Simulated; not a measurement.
# HgSe (F-43m): single point with PBEsol+D3(BJ)-ATM

Aim: the single point of HgSe with PBEsol+D3(BJ)-ATM.

Program: an electronic-structure code. These are calculated values, not measurements. Logs are shortened: lines on timing, memory, paths and dates and some standing lists are left out, and cuts for length are marked.

## Step 1: The undisturbed crystal

It takes space group F-43m (No. 216, cubic). The conventional cell has a = 6.078 Å, b = 6.078 Å, c = 6.078 Å, α = 90.00°, β = 90.00°, γ = 90.00°. Hg (site symmetry -43m) is surrounded by 4 Se at 2.63 Å. Se (site symmetry -43m) has 4 Hg at 2.63 Å as nearest neighbours.

## Step 2: Single point, PBEsol+D3(BJ)-ATM (cell strained at random at fixed volume)

input.yaml reads:

```yaml
crystal:
  lattice:
    - [-0.017672, 3.035841, 3.03189]
    - [3.032698, 0.014808, 2.99941]
    - [3.069642, 3.040304, -0.022136]
  atoms:
    - { symbol: Hg, position: [0.0, 0.0, 0.0] }
    - { symbol: Se, position: [0.75, 0.75, 0.75] }
hamiltonian:
  xc: pbesol
  pseudopotentials: { kind: paw, source: dft }
  dispersion: d3bjatm
kpoints:
  mp_grid: { grid: [6, 6, 6] }
scf:
  occupations: { method: fermi_dirac, width: 0.05 }
output:
  forces: true
  stress: true
  eigenvalues: true
```

Potentials or basis: built-in PAW earlier set.

Launch:

```
dft run input.yaml --threads 1 --pin off --max-ram 2560MiB --backend cpu --events-out ev --progress --plain --runs-dir out
```

Log:

```text
Warning: RAYON_NUM_THREADS=1 ignored (pool sized by the plan → 1); use --threads N
Engine: dft, aarch64-unknown-linux-gnu
Pseudopotentials: kind: paw
Pseudopotential: Hg, paw, valence charge 20, recommended cutoff 690 eV (normal), Hg.paw
Pseudopotential: Se, paw, valence charge 16, recommended cutoff 580 eV (normal), Se.paw
Functional definition: PBEsol
  exchange = pbesol_x
  correlation = pbesol_c
Crystal: 2 atoms, lattice volume = 56.133 Å³
Basis set: ecut = 690 eV, 2297 PW (Γ), exchange–correlation on 80×80×80 points (8 copies of the dense FFT grid, shifted against one another)
Bands: 22, of which v1, the nominal top of the filled ones, is band 18 counted from 1 (17 counted from 0)
Symmetry: 1 space group operations
Space group: P1 (ITA 1), of the structure as read, at distance tolerance 3.8e-5 Å
k-points: 112 of 216 (time reversal used)
Non-local potential: Hg, projectors of the file, l = 0: 2, l = 1: 2, l = 2: 2, l = 3: 1
Non-local potential: Se, projectors of the file, l = 0: 2, l = 1: 2, l = 2: 3, l = 3: 1
PAW form: soft (Blöchl's): semilocal exchange-correlation on the pseudo side does not see the compensation charge
PAW frozen core: Hg, regenerated for the run's functional, and the local potential with it (the file was generated under x = pbe(κ = 0.804, μ = 0.2195149727645171), c = pbe(β = 0.06672455060314922))
PAW frozen core: Se, regenerated for the run's functional, and the local potential with it (the file was generated under x = pbe(κ = 0.804, μ = 0.2195149727645171), c = pbe(β = 0.06672455060314922))
PAW one-centre angular grid: Hg, 590 points (default); XC on 64 Gauss nodes
PAW one-centre angular grid: Se, 590 points (default); XC on 64 Gauss nodes
Initial density: superposition of atomic densities (chi_scale 0.1, normalization cell, long waves kept (reshape's long-wave potential 0.00 eV rms))
Initial wavefunctions: pseudopotential atomic-orbital guess
Functional: x = pbesol(κ = 0.804, μ = 0.12345679012345678), c = pbesol(β = 0.046)
SCF iter   1: F=—  HF=-19126.652916 eV  |F-HF|=—  |Δ(HF+E_count)|=         —  Δρ=3.31e-2  dr2=5.33e-1  ethr=3.10e-3  ⟨swp⟩=5.1  Hψ=10927  notcnv=0
preconditioner: auto → none  [insulator: Δε(μ)=0.694 eV  Ē_g=11.462 eV  σ=0.050 eV  W_gap=0.55  n_scr=14 (ndim 8)  ℏωp=21.0 eV  f_vac=0.177  D(μ)=0.12/eV (n_scr^D=0)  ε∞_Penn≈4.4]
SCF iter   2: F=—  HF=-19126.489035 eV  |F-HF|=—  |Δ(HF+E_count)|=   1.64e-1  Δρ=1.15e-2  dr2=8.03e-2  ethr=1.48e-3  ⟨swp⟩=3.0  Hψ=5241  notcnv=0
SCF iter   3: F=—  HF=-19126.460100 eV  |F-HF|=—  |Δ(HF+E_count)|=   2.89e-2  Δρ=6.76e-3  dr2=1.39e-2  ethr=2.23e-4  ⟨swp⟩=2.8  Hψ=4852  notcnv=0
SCF iter   4: F=—  HF=-19126.454923 eV  |F-HF|=—  |Δ(HF+E_count)|=   5.18e-3  Δρ=1.67e-3  dr2=1.03e-3  ethr=3.85e-5  ⟨swp⟩=3.0  Hψ=4776  notcnv=0
SCF iter   5: F=—  HF=-19126.454504 eV  |F-HF|=—  |Δ(HF+E_count)|=   4.19e-4  Δρ=3.10e-4  dr2=2.07e-5  ethr=2.85e-6  ⟨swp⟩=2.0  Hψ=3473  notcnv=0
SCF iter   6: F=—  HF=-19126.454499 eV  |F-HF|=—  |Δ(HF+E_count)|=   4.73e-6  Δρ=4.65e-5  dr2=7.33e-7  ethr=5.75e-8  ⟨swp⟩=2.2  Hψ=4173  notcnv=0
SCF iter   7: F=-19126.454499 eV  HF=-19126.454499 eV  |F-HF|=1.51e-8  |Δ(HF+E_count)|=   5.96e-8  Δρ=1.03e-5  dr2=3.44e-8  ethr=2.78e-10  ⟨swp⟩=6.2  Hψ=12121  notcnv=0
SCF 1 converged in 7 iterations: F = -19126.454499 eV  dr2 = 3.44e-8
SCF converged after 7 iterations
Free energy (F): -19126.454499 eV
Harris-Foulkes:  -19126.454499 eV  (|F-HF|=1.51e-8)
Internal energy: -19126.453553 eV  (E = F + TS)
E sigma→0 (E₀):  -19126.454026 eV
Entropy (-TS):   -0.000946 eV (-0.473 meV/atom)
Fermi energy:    9.149019 eV
--- Per-component energies (eV) ---
  E_band       = -862.938051
  E_kinetic    = 1140.977491
  E_local      = -7167.561368  (includes V_loc(G=0)·N_el)
  E_nonlocal   = 440.887455
  E_hartree    = 2366.840459
  E_xc         = -435.457876
  E_vxc        = -469.370892  (∫ρ·V_xc dr)
  E_paw        = -11302.347228  (= ΣΔE_a)
  E_vpaw       = 458.456617  (= ΣTr[D̂ρ^β])
  E_aug_tail   = 0.000215  (compensation charges beyond the density's cutoff)
  E_ewald      = -4170.543291
  E_disp       = -0.586726  (pairwise vdW)
  E_core_change = 1.337316  (= ΣΔE_core)
  E_smearing   = -0.000946  (= −TS)
  E_closure    = -0.000000  (closes the sum)
  Σ components = -19126.454499   (vs F -19126.454499, Δ=0.00e0)
--- Forces (eV/Å), atoms counted from 1 ---
  atom   1  Hg    -0.02414476     0.10392009    -0.03833035
  atom   2  Se     0.02415118    -0.10394894     0.03834095
  max |Σ_I F_I| component: 2.88e-5 eV/Å
--- Stress (GPa, compression-positive) ---
       -0.027419      -0.301785       0.839905
       -0.301785       0.088739      -0.173065
        0.839905      -0.173065       0.109950
  P = ⅓ Tr σ = 0.0571 GPa (0.571 kbar)
--- Band table (eV; the first three rows and the last of 112) ---
  k-point 0: bands = ["-105.4971", "-53.8135", "-53.8100", "-53.8077", "-38.4571", "-38.4562", "-38.4546", "-38.4531", "-38.4515", "-4.4017", "1.8988", "1.9204", "1.9326", "2.6668", "2.6770", "8.0675", "9.0706", "9.1151", "9.1399", "14.4191", "14.5219", "14.6660"]
  k-point 1: bands = ["-105.4971", "-53.8135", "-53.8101", "-53.8077", "-38.4571", "-38.4562", "-38.4546", "-38.4531", "-38.4515", "-4.2881", "1.9477", "1.9696", "1.9891", "2.6666", "2.6739", "6.7365", "8.8452", "8.8665", "9.8778", "14.0793", "14.8551", "14.9935"]
  k-point 2: bands = ["-105.4971", "-53.8135", "-53.8101", "-53.8079", "-38.4571", "-38.4562", "-38.4547", "-38.4531", "-38.4514", "-4.0500", "2.0336", "2.0550", "2.3141", "2.6913", "2.6927", "4.8610", "8.3703", "8.3945", "10.1936", "14.9374", "15.2723", "15.3573"]
  k-point 111: bands = ["-105.4971", "-53.8137", "-53.8103", "-53.8077", "-38.4572", "-38.4563", "-38.4546", "-38.4531", "-38.4514", "-3.9078", "2.0877", "2.1029", "2.7180", "2.7214", "2.9963", "3.5248", "8.0815", "8.1294", "10.1209", "15.2050", "15.3657", "15.9999"]
```

It took 23 s on 1 thread of Arm Neoverse V2, shared host; peak memory 0.53 GiB.

What came out:

```yaml
Free_energy: -19126.4545 eV
Pressure: 0.1 GPa
Largest_force: 0.113 eV/Å
Band_gap_on_the_k_mesh: none (metal or under the smearing width)
```

Forces on the atoms (eV/Å):
```
Hg  -0.024  0.104 -0.038
Se   0.024 -0.104  0.038
```

Caveat: pairwise dispersion overbinds metals, which lowers pressure and volume; the PAW data sets come from PBE, with cores solved anew for the run's functional, which leaves a small shift of forces and pressure. The run has no spin-orbit coupling, so splittings on Hg are missing.
